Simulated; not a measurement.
## ZnO: how the plane-wave cutoff moves the results

Method: DFT PBE, scalar-relativistic, plane waves, PAW.

```xyz
8
Lattice="5.5540 -0.0504 0.0236 -0.0504 5.5467 0.0265 0.0139 0.0157 3.2233" Properties=species:S:1:pos:R:3 pbc="T T T"
Zn    0.9601    1.0528    1.6342
Zn    4.4576    4.4872    1.7014
Zn    3.8880    1.7411    0.0084
Zn    1.7491    3.6950    0.1079
O     4.5153    0.9420    1.5698
O     1.1274    4.5335    1.6305
O     3.7160    3.7939   -0.0538
O     1.7155    1.6323   -0.0060
```

The Γ-centred k-mesh is 4×4×8 and the occupation rule is Gaussian smearing, 0.02 eV. The spin treatment is unpolarised and the valence charge of the PAW sets is Zn 12, O 6.

The atoms are held and the plane-wave cutoff is swept. Energies are extrapolated to zero smearing and count from the reference run, 600 eV. The cell was strained and its atoms displaced at random, so that forces don't vanish. Pressure is positive in compression and holds a correction for the finite cutoff (Pulay stress).

Times are rough; the reference took 36 s on 2 threads of Intel(R) Xeon(R) Processor @ 2.70GHz, with other jobs on the host, peak memory 0.65 GiB.

Question: One run gave ΔE = 270 meV/atom and P = 6.54 GPa. Which plane-wave cutoff did it use, of 200, 250, 300, 350, 420?

Answer: 300 eV. All runs:

| cutoff (eV) | ΔE (meV/atom) | P (GPa) | largest change of a force component (eV/Å) | gap on mesh (eV) | plane waves at Γ | wall time (s) |
| --- | --- | --- | --- | --- | --- | --- |
| 200 | 6456 | 15.16 | 0.532 | 0.786 | 655 | 10 |
| 250 | 1404 | 11.44 | 0.690 | 0.535 | 863 | 9.2 |
| 300 | 270 | 6.54 | 0.223 | 0.721 | 1163 | 13 |
| 350 | 54.8 | 6.86 | 0.045 | 0.699 | 1455 | 12 |
| 420 | 5.15 | 7.07 | 0.003 | 0.707 | 1947 | 16 |
| 600 | 0.00 | 7.04 | 0.000 | 0.710 | 3293 | 36 |

This form isn't the usual stable structure of the compound.

9 further runs of this set didn't finish or converge.